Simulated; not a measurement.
The calculation used DFT PBE, scalar-relativistic, plane waves, PAW. All cells share a 420 eV cutoff and Γ-centred k meshes spaced at most about 0.3 Å⁻¹ (about 0.25 or finer for metals, 2π included). No spin polarisation.

These are static total energies at zero pressure.

Question: Which of these relaxed structures of CdS is the lowest in energy?
A.

```
CELL_PARAMETERS angstrom
-1.85888 1.85888 3.25064
1.85888 -1.85888 3.25064
1.85888 1.85888 -3.25064
ATOMIC_POSITIONS crystal
Cd 0.67722 0.67722 0.00000
S 0.07225 0.07225 0.00000
```

B.

```
CELL_PARAMETERS angstrom
-4.04237 4.04237 4.04237
4.04237 -4.04237 4.04237
4.04237 4.04237 -4.04237
ATOMIC_POSITIONS crystal
Cd 0.32147 0.32147 0.32147
Cd 0.00000 0.00000 0.67853
Cd 0.00000 0.67853 0.00000
Cd 0.67853 0.00000 0.00000
S 0.67383 0.67383 0.67383
S 0.00000 0.00000 0.32617
S 0.00000 0.32617 0.00000
S 0.32617 0.00000 0.00000
```

C.

```
CELL_PARAMETERS angstrom
3.90103 0.00000 0.00000
0.00000 3.90103 0.00000
0.00000 0.00000 7.02789
ATOMIC_POSITIONS crystal
Cd 0.00000 0.50000 0.00000
Cd 0.50000 0.00000 0.50000
S 0.50000 0.50000 0.25000
S 0.50000 0.50000 0.75000
```

Answer: B. The next of these, A, lies 17 meV/atom higher. Forms: B I-43m; A I4mm; C P4_2/mmc. Counting S atoms around Cd (those within 1.25 times the shortest such distance or 1.15 times the sum of covalent radii): B has Cd 4; A has Cd 5; C has Cd 4. Origin: A, invented, then shaken at random and relaxed again; B and C, invented. Shaken at random and relaxed again, B came back. The lowest form computed isn't among them: it has the wurtzite type, space group P6_3mc (No. 186), 26.0 Å³/atom, is reached from a cell as deposited in COD and lies 114 meV/atom below the best shown.

The k mesh leaves some 4 meV/atom of noise in the energy of each metallic cell. Cells without such a test can be saddle points. Some candidate types were left out of the draw beforehand, so a known form may be missing.
